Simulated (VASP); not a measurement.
# AgBr: band gap with a hybrid functional, by functional

AgBr, Fm-3m (no. 225), 2 atoms in the cell.

| Functional | Gap, path and mesh (eV) | Direct gap, path and mesh (eV) | Gap on the mesh (eV) | Direct gap at Γ (eV) |
|---|---|---|---|---|
| r2SCANh | 1.96 | 3.93 | 1.96 | 3.93 |
| RSHXLDA | 6.92 | 8.96 | 6.92 | 8.96 |
| sX-LDA | 2.20 | 3.51 | 2.20 | 3.51 |

## Input of the first row

INCAR.step1:
```
SYSTEM = AgBr
PREC = Accurate ; ENCUT = 450
EDIFF = 1E-5 ; ISMEAR = 0
SIGMA = 0.02 ; LREAL = .FALSE.
LASPH = .TRUE. ; GGA_COMPAT = .FALSE.
ALGO = Normal ; NELM = 150
ISIF = 2 ; LWAVE = .TRUE.
LCHARG = .FALSE. ; GGA = PE
NBANDS = 16 ; KPAR = 4
```

INCAR.step2, as INCAR.step1 but for:
```
- EDIFF = 1E-5
- LWAVE = .TRUE.
- GGA = PE
+ EDIFF = 1E-6
+ LWAVE = .FALSE.
+ ISTART = 1
+ METAGGA = R2SCAN
+ LHFCALC = .TRUE.
+ AEXX = 0.1
+ PRECFOCK = Fast
+ HFRCUT = -1
+ LMIXTAU = .TRUE.
```

KPOINTS:
```
k-points
0
Gamma
  6 6 6
```

KPOINTS_OPT:
```
path GXWKGLUWLK,UX
6
line-mode
reciprocal
 0.0000000000  0.0000000000  0.0000000000  G
 0.5000000000  0.0000000000  0.5000000000  X

 0.5000000000  0.0000000000  0.5000000000  X
 0.5000000000  0.2500000000  0.7500000000  W

 0.5000000000  0.2500000000  0.7500000000  W
 0.3750000000  0.3750000000  0.7500000000  K

 0.3750000000  0.3750000000  0.7500000000  K
 0.0000000000  0.0000000000  0.0000000000  G

 0.0000000000  0.0000000000  0.0000000000  G
 0.5000000000  0.5000000000  0.5000000000  L

 0.5000000000  0.5000000000  0.5000000000  L
 0.6250000000  0.2500000000  0.6250000000  U

 0.6250000000  0.2500000000  0.6250000000  U
 0.5000000000  0.2500000000  0.7500000000  W

 0.5000000000  0.2500000000  0.7500000000  W
 0.5000000000  0.5000000000  0.5000000000  L

 0.5000000000  0.5000000000  0.5000000000  L
 0.3750000000  0.3750000000  0.7500000000  K

 0.6250000000  0.2500000000  0.6250000000  U
 0.5000000000  0.0000000000  0.5000000000  X
```

POSCAR:
```
AgBr
1.0
    0.0000000000      2.8701500000      2.8701500000
    2.8701500000      0.0000000000      2.8701500000
    2.8701500000      2.8701500000      0.0000000000
Ag Br
1 1
Direct
    0.0000000000      0.0000000000      0.0000000000
    0.5000000000      0.5000000000      0.5000000000
```

Commands (each step's output is kept before the next begins):
```
cat potpaw_PBE.64/Ag/POTCAR potpaw_PBE.64/Br/POTCAR > POTCAR
cp INCAR.step1 INCAR
mpirun -np 4 vasp_std > vasp.out
cp INCAR.step2 INCAR
mpirun -np 4 vasp_std > vasp.out
```

Changes of the last row against the first:
```
(step 2)
- METAGGA = R2SCAN
- AEXX = 0.1
- HFRCUT = -1
- LMIXTAU = True
+ GGA = CA
+ LTHOMAS = True
+ HFSCREEN = 1.8
+ ALDAC = 1.0
+ AGGAC = 1.0
```

VASP 6.6.1 took 701 s on 4 cores (Intel Xeon Platinum 8488C (Sapphire Rapids)), a shared host.
